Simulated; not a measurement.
Set up this calculation, as the native input.

```
Task                                : band structure
Functional                          : PBE
Potentials or basis                 : NC
Cutoff                              : 1155 eV (not typed: the program's choice for these potentials)
k mesh                              : 9 × 9 × 1
Occupations                         : fermi-dirac, width 0.05 eV
Spin                                : no spin polarisation
Boundary along the surface normal   : dipole_correction
Path                                : [["M", "G", "X", "M"]]
Points for each segment of the path : 10
Miller                              : [0, 0, 1]
Bulk formula                        : TiAg
```

TiAg, a slab with vacuum:

```
CELL_PARAMETERS angstrom
2.90381 0.00000 0.00000
0.00000 2.90381 0.00000
0.00000 0.00000 29.17742
ATOMIC_POSITIONS crystal
Ag 0.00000 0.50000 0.25705
Ag 0.50000 0.00000 0.32771
Ti 0.00000 0.50000 0.39927
Ti 0.50000 0.00000 0.46422
Ag 0.00000 0.50000 0.53578
Ag 0.50000 0.00000 0.60644
Ti 0.00000 0.50000 0.67800
Ti 0.50000 0.00000 0.74295
```

The cell isn't the ideal one: the (0 0 1) slab of TiAg, cut from the database cell, not relaxed.

One way to write it, as run:

input.yaml

```yaml
crystal:
  lattice:
    - [2.90381219, 0.0, 0.0]
    - [0.0, 2.90381219, 0.0]
    - [0.0, 0.0, 29.1774205894]
  atoms:
    - { symbol: Ag, position: [0.0, 0.5, 0.257048082] }
    - { symbol: Ag, position: [0.5, 0.0, 0.3277060558] }
    - { symbol: Ti, position: [0.0, 0.5, 0.3992677371] }
    - { symbol: Ti, position: [0.5, 0.0, 0.4642191594] }
    - { symbol: Ag, position: [0.0, 0.5, 0.5357808406] }
    - { symbol: Ag, position: [0.5, 0.0, 0.6064388145] }
    - { symbol: Ti, position: [0.0, 0.5, 0.6780004957] }
    - { symbol: Ti, position: [0.5, 0.0, 0.742951918] }
hamiltonian:
  xc: pbe
  pseudopotentials: { kind: nc }
kpoints:
  mp_grid: { grid: [9, 9, 1] }
  band_path:
    path: [[0.5, 0.5, 0.0], [0.0, 0.0, 0.0], [0.0, 0.5, 0.0], [0.5, 0.5, 0.0]]
    npoints: 10
scf:
  occupations: { method: fermi_dirac, width: 0.05 }
  n_extra_bands: 20
output:
  forces: true
  eigenvalues: true
  fatbands: false
efield:
  axis: 3
  dipole_correction: true
  ramp_width: 0.04
```

Potentials or basis: NC.

Launch:

```console
$ dft run input.yaml --threads 4 --pin off --max-ram 11264MiB --backend cpu --events-out ev --progress --plain --runs-dir out
```

Results of the run:

```
Largest force                   : 0.531 eV/Å
Band gap on the k mesh          : none (metal or under the smearing width)
Work function of the upper face : 3.97 eV
Work function of the lower face : 4.52 eV
Dipole across the slab          : 0.026 e·Å
```

It took 78 s on 4 threads of Arm Neoverse V2 (shared host), peak memory 2.8 GiB.
